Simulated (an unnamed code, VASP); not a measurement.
## One calculation of GaP, two programs

```
Ga P
1.0
     3.94780    0.00000    0.00000
    -1.97390    3.41890    0.00000
     0.00000    0.00000    5.93920
Ga P
2 2
Cartesian
  1.9739 1.1396 2.9700
  0.0000 2.2793 0.0004
  1.9739 1.1396 5.1905
  0.0000 2.2793 2.2209
```

Alike in both runs: task single point; functional PBEsol; k mesh 9 × 9 × 4; occupations gaussian, width 0.05 eV; no spin polarisation.

```csv
,VASP,unnamed code
version,VASP 6.6.1,unnamed code
potentials or method,"VASP PAW PBE potentials, release 64 (Ga_d, P)","scalar-relativistic, plane waves, PAW"
plane-wave cutoff (eV),520,420
valence electrons in the cell,36,36
```

```tsv
	VASP	unnamed code	unnamed code less VASP
gap on the k mesh at the Fermi level (eV)	0.47	0.47	+0.002
least direct gap on the mesh (eV)	0.47	0.47	+0.002
pressure (GPa)	1.6	1.6	+0.09
largest component of the traceless stress (GPa)	13.52	13.58	+0.063
rms of the force components (eV/Å)	0.640	0.649	+0.0093
```

Atom by atom the forces differ by 0.009 eV/Å (rms over components).

Caveats: the PAW data sets were made with another functional, which shifts forces and pressure a little (VASP); an odd mesh through Γ misses points on the zone boundary, where band edges often lie. As with any semilocal functional, this PBEsol gap is likely too small.

Cost of the runs:

|  | VASP | unnamed code |
| --- | --- | --- |
| wall time | not given | 2.9 s |
| run on | 1 core | 1 thread |
| processor | Intel Xeon 6975P-C (Granite Rapids) | Intel Xeon 6975P-C (Granite Rapids) |
| launch command | `mpirun -np 1 vasp_std > vasp.out` | `dft run input.yaml --threads 1 --pin off --max-ram 2048MiB --backend cpu --events-out ev --progress --plain --runs-dir out` |

Each time is that of a single run on a host shared with other jobs, which can slow it. A run may also have computed things that aren't shown. The unnamed code was a development build.
